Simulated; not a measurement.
# LiGaGe under strains and displacements

Method: DFT PBE, scalar-relativistic, plane waves, PAW.

Cutoff 420 eV; k points 12×12×6 on the computed 6-atom cell (Γ-centred); Gaussian smearing, width 0.10 eV; no spin polarisation.

Reference cell:

```yaml
crystal:
  lattice:
    - [4.17500, 0.00000, 0.00000]
    - [-2.08750, 3.61566, 0.00000]
    - [0.00000, 0.00000, 6.78300]
  atoms:
    - { symbol: Li, position: [0.00000, 0.00000, 0.24700] }
    - { symbol: Li, position: [0.00000, 0.00000, 0.74700] }
    - { symbol: Ga, position: [0.33333, 0.66667, 0.05900] }
    - { symbol: Ga, position: [0.66667, 0.33333, 0.55900] }
    - { symbol: Ge, position: [0.33333, 0.66667, 0.44400] }
    - { symbol: Ge, position: [0.66667, 0.33333, 0.94400] }
```

Each variant moves atoms of this cell by the vectors given, if any (Å), and then applies a symmetric strain (tensor components, Cartesian axes). The reference cell isn't relaxed at this level. Energies are per atom at zero smearing, counted from the reference cell. Pressure is positive in compression.

1. strain (xx yy zz yz xz xy, %) 0.37 0.37 -2.63 0.00 0.00 0.00; moves: Li1 (0.000, 0.000, 0.072); Li2 (0.000, 0.000, 0.072); Ga3 (0.000, 0.000, 0.069); Ga4 (0.000, 0.000, 0.069); Ge5 (0.000, 0.000, -0.141); Ge6 (0.000, 0.000, -0.141)
2. strain (xx yy zz yz xz xy, %) -1.45 -1.45 -7.45 0.00 0.00 0.00; moves: Li1 (0.000, 0.000, 0.023); Li2 (0.000, 0.000, 0.023); Ga3 (0.000, 0.000, 0.059); Ga4 (0.000, 0.000, 0.059); Ge5 (0.000, 0.000, -0.082); Ge6 (0.000, 0.000, -0.082)
3. strain (xx yy zz yz xz xy, %) -2.61 -2.61 3.39 0.00 0.00 0.00; moves: Li1 (0.000, 0.000, 0.084); Li2 (0.000, 0.000, 0.084); Ga3 (0.000, 0.000, -0.053); Ga4 (0.000, 0.000, -0.053); Ge5 (0.000, 0.000, -0.030); Ge6 (0.000, 0.000, -0.030)
4. strain (xx yy zz yz xz xy, %) 3.57 3.57 -5.43 0.00 0.00 0.00; moves: Li1 (0.000, 0.000, -0.062); Li2 (0.000, 0.000, -0.062); Ga3 (0.000, 0.000, 0.081); Ga4 (0.000, 0.000, 0.081); Ge5 (0.000, 0.000, -0.019); Ge6 (0.000, 0.000, -0.019)
5. strain (xx yy zz yz xz xy, %) -0.33 -0.33 8.67 0.00 0.00 0.00; moves: Li1 (0.000, 0.000, 0.351); Li2 (0.000, 0.000, 0.351); Ga3 (0.000, 0.000, -0.138); Ga4 (0.000, 0.000, -0.138); Ge5 (0.000, 0.000, -0.213); Ge6 (0.000, 0.000, -0.213)

The reference cell has pressure 2.08 GPa, largest force 0.068 eV/Å and gap none (metal).

```tsv
result	ΔE (meV/atom)	P (GPa)	largest force (eV/Å)
A	44.0	-0.08	0.28
B	58.0	2.35	1.33
C	71.0	4.85	1.93
D	23.8	4.33	0.25
E	127.9	11.84	1.99
```

(1) Which variant gave which result?

## Answers

(1) A is 5, B is 4, C is 1, D is 3, E is 2.

Timing: 6 timed runs behind this (PBE single point; inputs of 6 atoms) needed 34 to 44 s of wall time each (median 37 s), on one thread (processor not recorded). The program was a development build.
